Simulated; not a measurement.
# RbAu: relaxation of cell and atoms with revPBE

RbAu:

```
Au Rb
1.0
     4.09800    0.00000    0.00000
     0.00000    4.09800    0.00000
     0.00000    0.00000    4.09800
Au Rb
1 1
Direct
  0.00000 0.00000 0.00000
  0.50000 0.50000 0.50000
```

```yaml
Program: an electronic-structure code
Task: relaxation of cell and atoms
Functional: revPBE
Potentials_or_basis: built-in PAW
Cutoff: "420 eV (not typed: the program's choice for these potentials)"
k_mesh: 7 × 7 × 7
Occupations: fermi-dirac, width 0.05 eV
Spin: no spin polarisation
```

| Property | Result |
| --- | --- |
| Relaxed volume | 41.25 Å³/atom |
| Relaxed cell | a = 4.353 Å, b = 4.353 Å, c = 4.353 Å, α = 90.00°, β = 90.00°, γ = 90.00° |
| Space group after relaxing (to 0.05 Å) | Pm-3m (No. 221) |
| Energy gained by relaxing | 41.5 meV/atom |
| Ionic steps | 5 |
| Pressure after relaxing | 0.0 GPa |
| Band gap on the k mesh | 1.35 eV, indirect (least direct gap 2.52 eV) |

The path:
```csv
step,energy change (eV),largest force (eV/Å),volume (Å³)
1,0.0000,0.0000,68.82
2,-0.0471,0.0000,72.98
3,-0.0802,0.0000,79.83
4,-0.0820,0.0000,82.51
5,-0.0829,0.0000,82.51
```

Final structure:
```xyz
2
Lattice="4.3534 0.0000 0.0000 0.0000 4.3534 0.0000 0.0000 0.0000 4.3534" Properties=species:S:1:pos:R:3 pbc="T T T"
Au    0.0000    0.0000    0.0000
Rb    2.1767    2.1767    2.1767
```

Levels at points of the mesh, in eV from the valence-band top:
| k point | band 12 | band 13 | band 14 | band 15 | band 16 | band 17 |
| --- | --- | --- | --- | --- | --- | --- |
| (0.00, 0.00, 0.00) | -1.74 | -1.74 | -1.74 | 5.22 | 5.22 | 6.32 |

Wall time 4.1 s on 2 threads of Arm Neoverse V2, with other jobs on the host, peak memory 0.33 GiB.

Caveat: the volume moved by over 15 %; odd divisions of the mesh miss points on the zone boundary, where band edges often lie, so the gap on the mesh can be too wide; the plane-wave basis is chosen anew once the cell has moved, so the energies of steps on either side of that aren't comparable; spin-orbit coupling is left out, which moves the levels of the heavy elements; the PAW data sets come from PBE, with cores solved anew for the run's functional, which leaves a small shift of forces and pressure. Zero-point motion and thermal expansion aren't in these numbers.
